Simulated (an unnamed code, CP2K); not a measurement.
This is a calculation of MnSe for CP2K 2026.2. 

The input mnse_scf.inp:

```
&GLOBAL
  PROJECT mnse_scf
  RUN_TYPE ENERGY_FORCE
  PRINT_LEVEL LOW
&END GLOBAL
&FORCE_EVAL
  METHOD QS
  STRESS_TENSOR ANALYTICAL
  &DFT
    BASIS_SET_FILE_NAME BASIS_MOLOPT_UZH
    POTENTIAL_FILE_NAME GTH_POTENTIALS
    UKS T
    MULTIPLICITY 6
    &MGRID
      CUTOFF 450
      REL_CUTOFF 60
      NGRIDS 4
    &END MGRID
    &QS
      METHOD GPW
      EPS_DEFAULT 1.0E-10
    &END QS
    &KPOINTS
      SCHEME MONKHORST-PACK 8 8 8
      GAMMA_CENTERED T
      SYMMETRY T
      SYMMETRY_BACKEND SPGLIB
    &END KPOINTS
    &SCF
      SCF_GUESS ATOMIC
      EPS_SCF 1.0E-6
      MAX_SCF 150
      ADDED_MOS 13 18
      CHOLESKY OFF
      EPS_EIGVAL 1.0E-7
      &DIAGONALIZATION ON
        ALGORITHM STANDARD
      &END DIAGONALIZATION
      &MIXING ON
        METHOD BROYDEN_MIXING
        ALPHA 0.2
        BETA 1.5
        NBUFFER 10
      &END MIXING
      &SMEAR ON
        METHOD GAUSSIAN
        SIGMA [eV] 0.02
      &END SMEAR
    &END SCF
    &XC
      &XC_FUNCTIONAL
        &LDA_X
        &END LDA_X
        &LDA_C_PW
        &END LDA_C_PW
      &END XC_FUNCTIONAL
    &END XC
    &PRINT
      &KPOINTS ON
      &END KPOINTS
      &MULLIKEN ON
      &END MULLIKEN
      &MO ON
        ENERGIES T
        OCCUPATION_NUMBERS T
        &EACH
          QS_SCF 0
        &END EACH
        ADD_LAST NUMERIC
      &END MO
    &END PRINT
  &END DFT
  &SUBSYS
    &CELL
      A 4.1153614700 0.0000000000 0.0000000000
      B 2.0576807350 3.5640075788 0.0000000000
      C 2.0576807350 1.1880025263 3.3601785695
      PERIODIC XYZ
    &END CELL
    &COORD
      SCALED
      Se  0.7500000000 0.7500000000 0.7500000000
      Mn  0.0000000000 0.0000000000 0.0000000000
    &END COORD
    &KIND Se
      BASIS_SET TZVP-MOLOPT-PBE-GTH-q6
      POTENTIAL GTH-PADE-q6
    &END KIND
    &KIND Mn
      BASIS_SET TZVP-MOLOPT-PBE-GTH-q15
      POTENTIAL GTH-PADE-q15
      MAGNETIZATION 4.0
    &END KIND
    &PRINT
      &ATOMIC_COORDINATES ON
      &END ATOMIC_COORDINATES
      &CELL ON
      &END CELL
      &SYMMETRY ON
      &END SYMMETRY
    &END PRINT
  &END SUBSYS
  &PRINT
    &FORCES ON
    &END FORCES
    &STRESS_TENSOR ON
    &END STRESS_TENSOR
  &END PRINT
&END FORCE_EVAL
```

Potentials or basis: GTH_POTENTIALS Se GTH-PADE-q6, Mn GTH-PADE-q15; TZVP-MOLOPT-PBE-GTH basis.

Launch:

```console
$ OMP_NUM_THREADS=1 cp2k.psmp -i mnse_scf.inp -o mnse_scf.out
```

Task: Set up the same calculation for the unnamed code. Potentials or basis there: all-electron LAPW, scalar-relativistic.

Result: As run (cutoffs and basis follow the program's own potentials, and thresholds, step limits or extra output files can differ):

Contents of input.yaml:

```yaml
crystal:
  lattice:
    - [4.11536147, 0.0, 0.0]
    - [2.057680735, 3.5640075788, 0.0]
    - [2.057680735, 1.1880025263, 3.3601785695]
  atoms:
    - { symbol: Se, position: [0.75, 0.75, 0.75] }
    - { symbol: Mn, position: [0.0, 0.0, 0.0], spin: 4.0 }
kpoints:
  mp_grid: { grid: [8, 8, 8] }
scf:
  occupations: { method: gaussian, width: 0.02 }
hamiltonian:
  xc: lda
  pseudopotentials: { kind: all_electron, lapw: { basis_error: 0.001 } }
magnetization:
  spin_polarized: true
output:
  forces: true
  stress: true
  eigenvalues: true
```

Potentials or basis: all-electron LAPW, scalar-relativistic.

Command:

```sh
$ dft run input.yaml --threads 2 --pin off --max-ram 6144MiB --backend cpu --events-out ev --progress --plain --runs-dir out
```

Both were run:

|  | CP2K | unnamed code |
| --- | --- | --- |
| Pressure | -2.0 GPa | -3.0 GPa |
| Net moment | 4.88 μB per cell | 4.82 μB per cell |
| Absolute moment | 4.88 μB per cell | 4.82 μB per cell |

Where the unnamed code's input types no cutoff or centring, it takes its own default and a Γ-centred mesh.

The two programs' LDA may be different fits to the electron gas.

The magnetic state is the one that the start led to; the real crystal's order can differ.

Pressure is positive in compression.

Wall time with 2 atoms in the input: LDA single point in the unnamed code, 17 s on 2 threads of Arm Neoverse V2. Time covers all that its run computed. The hosts were shared, and the unnamed code was a development build.
